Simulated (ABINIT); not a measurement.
Li2O:

```xyz
3
Lattice="0.0000 2.3269 2.3269 2.3269 0.0000 2.3269 2.3269 2.3269 0.0000" Properties=species:S:1:pos:R:3 pbc="T T T"
O     0.0000    0.0000    0.0000
Li    1.1634    1.1634    1.1634
Li    3.4903    3.4903    3.4903
```

The cell comes from a database or a generator and needn't be the stable form of this composition.

Base run:

| Quantity | Value |
| --- | --- |
| Program | ABINIT 10.8.3 (patched build) |
| Functional | PBEsol |
| Potentials or basis | JTH PAW PBE v2.0 |
| Cutoff | 626 eV |
| k mesh | 10 × 10 × 10 |
| Occupations | fermi-dirac, width 0.05 eV |
| Spin | no spin polarisation |

Its results: band gap on the k mesh 4.78 eV, indirect (least direct gap 4.98 eV); pressure -4.0 GPa.

Task: The run is repeated on the same cell with these changes: functional from PBEsol to LDA; potentials or basis from JTH PAW PBE v2.0 to JTH PAW LDA v2.0. What comes out?

Result: Band gap on the k mesh 4.75 eV, indirect (least direct gap 5.06 eV); pressure -8.0 GPa.

Caveats: the PAW data sets were made with another functional, which shifts forces and pressure a little (some runs).

Wall times with 3 atoms in the input: LDA band structure, 29 s; PBEsol band structure, 37 s. They ran on one thread of Arm Neoverse V2. Launch command: `abinit run.abi > log 2>&1`. Each time covers all that its run computed. The hosts were shared with other jobs.
